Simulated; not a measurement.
# Te2Mo: a series of runs, part 2 of 2

Earlier steps stand in the parts before.

## 3. Single point, r2SCAN

input.yaml

```yaml
crystal:
  lattice:
    - [3.5624185427, 0.0, 0.0]
    - [-1.7812092714, 3.0851449569, 0.0]
    - [0.0, 0.0, 31.56326574]
  atoms:
    - { symbol: Te, position: [0.0, 0.0, 0.05676208] }
    - { symbol: Te, position: [0.3333333333, 0.6666666667, 0.28898622] }
    - { symbol: Te, position: [0.3333333333, 0.6666666667, 0.82440425] }
    - { symbol: Te, position: [0.3333333333, 0.6666666667, 0.17559575] }
    - { symbol: Te, position: [0.3333333333, 0.6666666667, 0.71101378] }
    - { symbol: Te, position: [0.0, 0.0, 0.94323792] }
    - { symbol: Mo, position: [0.3333333333, 0.6666666667, 0.0] }
    - { symbol: Mo, position: [0.0, 0.0, 0.23230601] }
    - { symbol: Mo, position: [0.0, 0.0, 0.76769399] }
hamiltonian:
  xc: r2scan
  pseudopotentials: { kind: paw }
kpoints:
  mp_grid: { grid: [7, 7, 1] }
scf:
  occupations: { method: fermi_dirac, width: 0.05 }
output:
  forces: true
  stress: true
  eigenvalues: true
  write_density: true
  write_potential: true
  elf: true
  volumetric_format: npy
```

Potentials or basis: built-in PAW.

Launch:

```console
dft run input.yaml --threads 4 --pin off --max-ram 11264MiB --backend cpu --events-out ev --progress --plain --runs-dir out
```

Output:

```text
Warning: RAYON_NUM_THREADS=4 ignored (pool sized by the plan → 4); use --threads N
Engine: dft, aarch64-unknown-linux-gnu
Pseudopotentials: kind: paw
[... 80 lines left out ...]
  k-point 1: bands = ["-56.5364", "-56.5363", "-56.5363", "-31.2946", "-31.2933", "-31.2933", "-31.2933", "-31.2920", "-31.2920", "-31.2842", "-31.2827", "-31.2827", "-31.2755", "-31.2740", "-31.2740", "-31.2254", "-31.2244", "-31.2229", "-31.2229", "-31.2220", "-31.2220", "-31.2160", "-31.2126", "-31.2126", "-31.2101", "-31.2068", "-31.2068", "-31.1932", "-31.1902", "-31.1901", "-31.1819", "-31.1775", "-31.1775", "-29.9232", "-29.9232", "-29.9231", "-29.8465", "-29.8465", "-29.8462", "-29.8244", "-29.8244", "-29.8242", "-6.7522", "-6.6973", "-6.6368", "-5.8251", "-5.7291", "-5.6438", "0.9140", "1.1985", "1.5198", "3.4465", "3.6928", "3.7067", "3.7134", "3.8513", "4.1259", "4.5217", "4.5254", "4.5364", "4.7535", "4.7615", "4.7741", "5.0714", "5.1891", "5.4666", "5.5462", "5.8835", "5.9205", "8.4364", "8.4903", "8.5398", "8.5543", "8.6318", "8.6498", "8.9660", "9.0294", "9.0918", "9.4503", "9.5128", "9.5588", "11.2542", "11.5763"]
  k-point 2: bands = ["-56.5327", "-56.5326", "-56.5326", "-31.2975", "-31.2961", "-31.2961", "-31.2871", "-31.2856", "-31.2856", "-31.2837", "-31.2823", "-31.2823", "-31.2669", "-31.2654", "-31.2654", "-31.2294", "-31.2270", "-31.2269", "-31.2269", "-31.2263", "-31.2256", "-31.2256", "-31.2219", "-31.2219", "-31.2108", "-31.2076", "-31.2076", "-31.1902", "-31.1871", "-31.1871", "-31.1770", "-31.1726", "-31.1726", "-29.9057", "-29.9057", "-29.9053", "-29.8885", "-29.8882", "-29.8882", "-29.8341", "-29.8341", "-29.8339", "-5.9878", "-5.9383", "-5.8833", "-5.2942", "-5.2169", "-5.1495", "1.5021", "1.6955", "1.8913", "2.3823", "2.4271", "2.5780", "2.6642", "2.8268", "2.8613", "4.1086", "4.1214", "4.1393", "4.5506", "4.7521", "4.9857", "5.0636", "5.0804", "5.1020", "5.2041", "5.2630", "5.2865", "7.5894", "7.7477", "7.9363", "8.0922", "8.1476", "8.2001", "8.5411", "8.7953", "9.0979", "9.7148", "9.8222", "9.9132", "12.1034", "12.3275"]
  k-point 7: bands = ["-56.5286", "-56.5285", "-56.5285", "-31.3080", "-31.3066", "-31.3066", "-31.2799", "-31.2783", "-31.2783", "-31.2701", "-31.2686", "-31.2686", "-31.2664", "-31.2649", "-31.2649", "-31.2443", "-31.2421", "-31.2421", "-31.2300", "-31.2276", "-31.2276", "-31.2168", "-31.2147", "-31.2137", "-31.2137", "-31.2115", "-31.2115", "-31.1895", "-31.1863", "-31.1863", "-31.1720", "-31.1677", "-31.1677", "-29.9408", "-29.9408", "-29.9402", "-29.8761", "-29.8761", "-29.8760", "-29.8504", "-29.8499", "-29.8499", "-4.7815", "-4.7635", "-4.7434", "-4.4675", "-4.4443", "-4.4253", "1.2965", "1.3240", "1.3408", "1.5102", "1.5485", "1.5862", "2.6534", "2.6599", "2.6694", "2.8306", "2.8422", "3.0365", "3.0509", "3.2235", "3.2329", "4.3587", "4.3874", "4.4470", "5.9210", "5.9619", "6.0030", "7.3883", "7.4289", "7.4638", "8.0216", "8.2126", "8.3654", "8.4078", "8.5319", "8.5538", "9.9892", "10.1949", "10.4268", "11.3860", "11.4950"]
```

rho_z.tsv:

```text
# z_ang	rho[e/angstrom^3]
# format = dft-planar-average/11
# lattice	3.562418543	0.000000000	0.000000000
# lattice	-1.781209271	3.085144957	0.000000000
# lattice	0.000000000	0.000000000	31.563265740
# sites	9
# site	52	0.000000000	-0.000000000	1.791596615
# site	52	-0.000000000	2.056763305	9.121348857
# site	52	-0.000000000	2.056763305	26.020890420
# site	52	-0.000000000	2.056763305	5.542375320
# site	52	-0.000000000	2.056763305	22.441916883
# site	52	0.000000000	-0.000000000	29.771669125
# site	42	-0.000000000	2.056763305	0.000000000
# site	42	0.000000000	-0.000000000	7.332336327
# site	42	0.000000000	-0.000000000	24.230929413
0.000000	1.044483e0
0.131514	1.015855e0
0.263027	9.286278e-1
0.394541	7.899430e-1
0.526054	6.296943e-1
0.657568	4.905592e-1
[... 232 lines left out ...]
31.300239	9.286278e-1
31.431752	1.015855e0
```

v_z.tsv:

```text
# z_ang	v_es[eV]	v_tot_of_output_density[eV]	v_es_of_output_density[eV]
# format = dft-planar-average/11
# xc	r2scan
# density_cutoff_ev	2000
# datasets	Te=:simpson_from_first_knot:soft:shift=0	Mo=:simpson_from_first_knot:soft:shift=0
# lattice	3.562418543	0.000000000	0.000000000
# lattice	-1.781209271	3.085144957	0.000000000
# lattice	0.000000000	0.000000000	31.563265740
# sites	9
# site	52	0.000000000	-0.000000000	1.791596615
# site	52	-0.000000000	2.056763305	9.121348857
# site	52	-0.000000000	2.056763305	26.020890420
# site	52	-0.000000000	2.056763305	5.542375320
# site	52	-0.000000000	2.056763305	22.441916883
# site	52	0.000000000	-0.000000000	29.771669125
# site	42	-0.000000000	2.056763305	0.000000000
# site	42	0.000000000	-0.000000000	7.332336327
# site	42	0.000000000	-0.000000000	24.230929413
0.000000	-7.855322e0	-2.161948e1	-7.854573e0
0.131514	-7.416313e0	-2.100740e1	-7.415568e0
0.263027	-6.172601e0	-1.953451e1	-6.171868e0
0.394541	-4.317441e0	-1.749034e1	-4.316727e0
0.526054	-2.164339e0	-1.492254e1	-2.163651e0
0.657568	-1.469284e-1	-1.247756e1	-1.462710e-1
[... 232 lines left out ...]
31.300239	-6.172601e0	-1.953451e1	-6.171868e0
31.431752	-7.416313e0	-2.100740e1	-7.415568e0
```

It took 20 s on 4 threads of Arm Neoverse V1, shared host; peak memory 1.6 GiB.

What came out:

```yaml
Free_energy: -56874.3956 eV
Largest_force: 0.028 eV/Å
Band_gap_on_the_k_mesh: 1.25 eV, indirect (least direct gap 1.39 eV)
```

Forces on the atoms (eV/Å):
```
Te   0.000  0.000 -0.028
Te   0.000  0.000 -0.009
Te   0.000  0.000 -0.001
Te   0.000  0.000  0.001
Te   0.000  0.000  0.009
Te   0.000  0.000  0.028
Mo   0.000  0.000  0.000
Mo   0.000  0.000  0.015
Mo   0.000  0.000 -0.015
```

Caveat: odd divisions of the mesh miss points on the zone boundary, where band edges often lie, so the gap on the mesh can be too wide; spin-orbit coupling is left out, which moves the levels of the heavy elements; the PAW data sets come from PBE, with cores solved anew for the run's functional, which leaves a small shift of forces and pressure. r2SCAN opens gaps a little over a GGA but as a rule still falls short of measured ones.

## 4. Single point, r2SCAN+U

Edit input.yaml of step 3 so:

```diff
@@ -18,2 +18,3 @@
   pseudopotentials: { kind: paw }
+  hubbard: { sites: [{ species: Mo, l: d, u_eff: 2.0 }] }
 kpoints:
```

Launch:

```console
dft run input.yaml --threads 4 --pin off --max-ram 11264MiB --backend cpu --events-out ev --progress --plain --runs-dir out
```

Wall time 22 s (4 threads of Arm Neoverse V1, shared host); peak memory 1.6 GiB.

It converged, with:

```
Free energy            : -56866.9680 eV
Largest force          : 0.061 eV/Å
Band gap on the k mesh : 1.25 eV, indirect (least direct gap 1.35 eV)
```

Forces on the atoms (eV/Å):
```
Te   0.000  0.000 -0.061
Te   0.000  0.000 -0.043
Te   0.000  0.000 -0.034
Te   0.000  0.000  0.034
Te   0.000  0.000  0.043
Te   0.000  0.000  0.061
Mo   0.000  0.000  0.000
Mo   0.000  0.000  0.015
Mo   0.000  0.000 -0.015
```

Stress tensor (GPa, compression positive):
```
-0.11  0.00  0.00
 0.00 -0.11  0.00
 0.00  0.00 -0.19
```

Levels at points of the mesh, in eV from the valence-band top:
```
           k point  band 67  band 68  band 69  band 70  band 71  band 72
(0.00, 0.00, 0.00)    -0.61    -0.17     0.00     3.18     3.18     3.20
```

Eigenvalues of the final occupation matrices:
```
  site  spin  trace               eigenvalues
site 1     1   2.73  0.53 0.53 0.55 0.55 0.58
site 2     1   2.74  0.53 0.53 0.55 0.55 0.58
site 3     1   2.74  0.53 0.53 0.55 0.55 0.58
```

Caveat: odd divisions of the mesh miss points on the zone boundary, where band edges often lie, so the gap on the mesh can be too wide; spin-orbit coupling is left out, which moves the levels of the heavy elements; the PAW data sets come from PBE, with cores solved anew for the run's functional, which leaves a small shift of forces and pressure; the U is typed as a test and isn't derived for this compound.

## 5. Overview

```csv
task,level,U,cell,cutoff (eV),hubbard projectors,double counting,gap on the mesh (eV),largest force (eV/Å)
relaxation of cell and atoms,BLYP,-,relaxed,420,-,-,1.17,0.01
single point,r2SCAN,-,as given,500,-,-,1.25,0.03
single point,r2SCAN+U,Mo d U = 2 eV,as given,500,ortho-atomic (the default),fll (the default),1.25,0.06
```

Alike in all rows: potentials or basis built-in PAW; no spin polarisation; k mesh 7 × 7 × 1; smearing fermi-dirac 0.05 eV.

Caveats: odd divisions of the mesh miss points on the zone boundary, where band edges often lie, so the gap on the mesh can be too wide; spin-orbit coupling is left out, which moves the levels of the heavy elements; the PAW data sets come from PBE, with cores solved anew for the run's functional, which leaves a small shift of forces and pressure; the plane-wave basis is chosen anew once the cell has moved, so the energies of steps on either side of that aren't comparable (some runs); without dispersion, layers of such crystals drift apart on relaxing, which shifts levels and gaps (some runs); volumes and pressures include the vacuum (some runs).

Total energies depend on the potentials used, so only differences within one code and one set of settings carry meaning.
